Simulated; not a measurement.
Runs of the program on Fe3Ge. The structure is cubic, space group Pm-3m (No. 221). Conventional cell: a = 3.661 Å, b = 3.661 Å, c = 3.661 Å, α = 90.00°, β = 90.00°, γ = 90.00°. Ge (site symmetry m-3m) is surrounded by 12 Fe at 2.59 Å. Around Fe (site symmetry 4/mmm) lie 4 Ge at 2.59 Å and 8 Fe at 2.59 Å. The cell comes from a database or a generator and needn't be the stable form of this composition.

```csv
spin,fixed moment (μB),pressure (GPa),moment (μB)
"collinear, ferromagnetic start",2.2,-22.8,2.20
"collinear, ferromagnetic start",6.8,-9.7,6.80
"collinear, ferromagnetic start",13.5,55.9,13.50
"collinear, ferromagnetic start",11.2,25.9,11.20
"collinear, ferromagnetic start",18.0,122.8,18.00
"collinear, ferromagnetic start",4.5,-18.3,4.50
"collinear, ferromagnetic start",9.0,(b),9.00
"collinear, program default start",0.0,(a),0.00
```

Alike in all rows: task single point; level PBEsol; potentials or basis built-in PAW; cell as given; k mesh 6 × 6 × 6; cutoff (eV) 420; smearing fermi-dirac 0.05 eV.

Problem. Fill in the values left out.

Solution. (a) -24.6; (b) 5.1.

Caveats: the total moment is fixed, so each spin has its own Fermi level; the PAW data sets come from PBE, with cores solved anew for the run's functional, which leaves a small shift of forces and pressure; the thresholds are loose for stress; the pressure on the cell as given is tens of GPa (some runs).

Time and hardware: 8 timed runs behind this (PBEsol single point; inputs of 4 atoms) took 1.7 to 4.3 s of wall time each (median 3.3 s), on 2 threads of Arm Neoverse V2. Launch command: `dft run input.yaml --threads 2 --pin off --max-ram 5632MiB --backend cpu --events-out ev --progress --plain --runs-dir out`. The hosts were shared, so the times are rough. The program was a development build.
